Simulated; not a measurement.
MgS: the effect of functional

The system is MgS.

```
CELL_PARAMETERS angstrom
0.00000 2.87040 2.87040
2.87040 0.00000 2.87040
2.87040 2.87040 0.00000
ATOMIC_POSITIONS crystal
S 0.25000 0.25000 0.25000
Mg 0.00000 0.00000 0.00000
```

The cell comes from a database or a generator and needn't be the stable form of this composition.

The cell isn't the ideal one: volume scaled by 1.04.

Alike in all runs:

| Quantity | Value |
| --- | --- |
| Program | unnamed code |
| Task | single point |
| Potentials or basis | all-electron LAPW, scalar-relativistic |
| Basis error allowed | 0.001 eV/atom |
| k mesh | 8 × 8 × 8 |
| Occupations | fermi-dirac, width 0.05 eV |
| Spin | no spin polarisation |

Task: One run gave: gap on the mesh 2.98 eV; pressure -4.1 GPa. Which functional did it use?
A. PBEsol
B. r2SCAN
C. LDA

Result: C.

| functional | cutoff | gap on the mesh (eV) | pressure (GPa) |
| --- | --- | --- | --- |
| LDA | 203 eV (chosen from the basis error) | 2.98 | -4.1 |
| PBEsol | 203 eV (chosen from the basis error) | 3.10 | -2.5 |
| r2SCAN | 202 eV (chosen from the basis error) | 3.93 | -2.3 |

A k mesh can miss the band edges.

Wall times with 2 atoms in the input: LDA single point, 13 s; r2SCAN single point, 16 s; PBEsol single point, 19 s. They ran on one thread of Intel Xeon at 2.5 GHz (Skylake/Cascade Lake). This isn't a like-for-like benchmark. The hosts were shared with other jobs. The program was a development build.
